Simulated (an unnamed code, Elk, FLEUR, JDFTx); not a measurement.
**Ba: energy against volume and a worked fit**

Symmetry: Im-3m, No. 229, cubic system. Conventional cell: a = 5.013 Å, b = 5.013 Å, c = 5.013 Å, α = 90.00°, β = 90.00°, γ = 90.00°. Ba (site symmetry m-3m) has 8 Ba at 4.34 Å as nearest neighbours.

The cell was scaled at fixed shape and fractions and run with JDFTx, PseudoDojo-SR-PBE-0.5-standard with smoothed tails, cutoff 599 eV; PBE, k mesh 8 × 8 × 8 on the cell of 1 atom, fermi-dirac occupations of 0.05 eV, no spin polarisation, no spin-orbit coupling. Energies are those that the program minimises, any entropy of the smearing included. For a metal such a mesh isn't converged to the digits shown.

```csv
V (Å³/atom),energy over the lowest row (meV/atom)
59.2094,6.569
60.4692,2.760
61.7290,?
62.9888,0.000
64.2485,0.792
65.5083,2.883
66.7681,6.166
```

Problem. Fit the third-order Birch-Murnaghan form, give V0, B0 and B′, and predict the energy left open.

Solution. With y = (V0/V)^(2/3), E = E0 + (9 V0 B0/16) [(y - 1)³ B′ + (y - 1)² (6 - 4y)]. Least squares through the rows shown give V0 = 62.8919 Å³/atom, E0 = -0.005 meV, B0 = 8.995 GPa (1 eV/Å³ = 160.218 GPa) and B′ = 3.14, with a largest miss of 0.001 meV. At V = 61.7290 the form with these constants gives 0.614 meV; the run gave 0.611 meV an atom. Other set-ups at this level, from all their volumes (Å³/atom, GPa): unnamed code, unnamed-code PAW (earlier soft set): V0 62.933, B0 8.993; Elk, all-electron APW+lo, large basis: V0 62.936, B0 9; FLEUR, all-electron, FLAPW: V0 62.953, B0 8.991; JDFTx, PseudoDojo-SR-PBE-0.5-standard: V0 62.897, B0 8.994.

Wall-clock times, where recorded: PBE equation of state in the unnamed code, 5.8 s on one thread of Intel Xeon at 2.3 GHz. The times give a sense of scale. The hosts were shared, and the unnamed code was a development build.
